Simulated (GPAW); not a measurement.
A calculation with GPAW 26.7.0 of HfRu (cli, structure from a P1 CIF):

Contents of HfRu.cif:

```cif
data_HfRu
_cell_length_a 3.23300000
_cell_length_b 3.23300000
_cell_length_c 3.23300000
_cell_angle_alpha 90.00000000
_cell_angle_beta 90.00000000
_cell_angle_gamma 90.00000000
_space_group_name_H-M_alt 'P1'
_space_group_name_Hall 'P 1'
_space_group_IT_number 1
loop_
_space_group_symop_operation_xyz
'x,y,z'
loop_
_atom_site_label
_atom_site_type_symbol
_atom_site_symmetry_multiplicity
_atom_site_Wyckoff_symbol
_atom_site_fract_x
_atom_site_fract_y
_atom_site_fract_z
_atom_site_occupancy
Hf1 Hf 1 a 0.0000000000 0.0000000000 0.0000000000 1
Ru1 Ru 1 a 0.5000000000 0.5000000000 0.5000000000 1
```

Potentials or basis: GPAW PAW data sets (gpaw-data 1.2.1), pw.

The run is started by

```console
$ OMP_NUM_THREADS=1 gpaw run HfRu.cif -p 'mode=PW(600),xc=PBE,kpts={size:(8,8,8),gamma:True},occupations={name:fermi-dirac,width:0.05},nbands=27,convergence={density:1e-05,energy:1e-05},maxiter=150,txt=gpaw.txt' --properties efs -w gs.gpw
```

Problem. Write the same calculation in another form: ASE script, structure typed inline.

Solution. As run:

Contents of run.py:

```python
from ase import Atoms
from ase.dft.bandgap import bandgap
from ase.io import write
from ase.units import GPa
from gpaw import GPAW, PW

atoms = Atoms(['Hf', 'Ru'],
              cell=[[3.233, 0.0, 0.0],
                    [0.0, 3.233, 0.0],
                    [0.0, 0.0, 3.233]],
              scaled_positions=[[0.0, 0.0, 0.0],
                                [0.5, 0.5, 0.5]],
              pbc=True)

calc = GPAW(mode=PW(600),
            xc='PBE',
            kpts={'size': (8, 8, 8), 'gamma': True},
            occupations={'name': 'fermi-dirac', 'width': 0.05},
            nbands=27,
            convergence={'density': 1e-05, 'energy': 1e-05},
            maxiter=150,
            txt='gpaw.txt')
atoms.calc = calc
energy = atoms.get_potential_energy()
forces = atoms.get_forces()
stress = atoms.get_stress()
calc.write('gs.gpw')
write('result.traj', atoms)
print(f'Energy: {energy:.6f} eV')
print('Forces (eV/A):')
print(forces.round(4))
print('Stress (GPa):', (stress / GPa).round(3))
print('Fermi level:', round(calc.get_fermi_level(), 4), 'eV')
print(f'Gap: {bandgap(calc)[0]:.4f} eV, direct: {bandgap(calc, direct=True)[0]:.4f} eV')
```

Potentials or basis: GPAW PAW data sets (gpaw-data 1.2.1), pw.

Command:

```sh
$ OMP_NUM_THREADS=1 python run.py
```

Both were run:

|  | cli, structure from a P1 CIF | ASE script, structure typed inline |
| --- | --- | --- |
| Pressure | 2.8 GPa | 2.8 GPa |
| Band gap on the k mesh | none (metal or under the smearing width) | none (metal or under the smearing width) |

Keys that steer only the numerical path or the files written may differ.

Time and hardware: of two timed runs behind this (PBE single point; inputs of 2 atoms), the shorter took 20 s of wall time and the longer 21 s, on one thread of Arm Neoverse V1. The hosts were shared, so the times are rough.
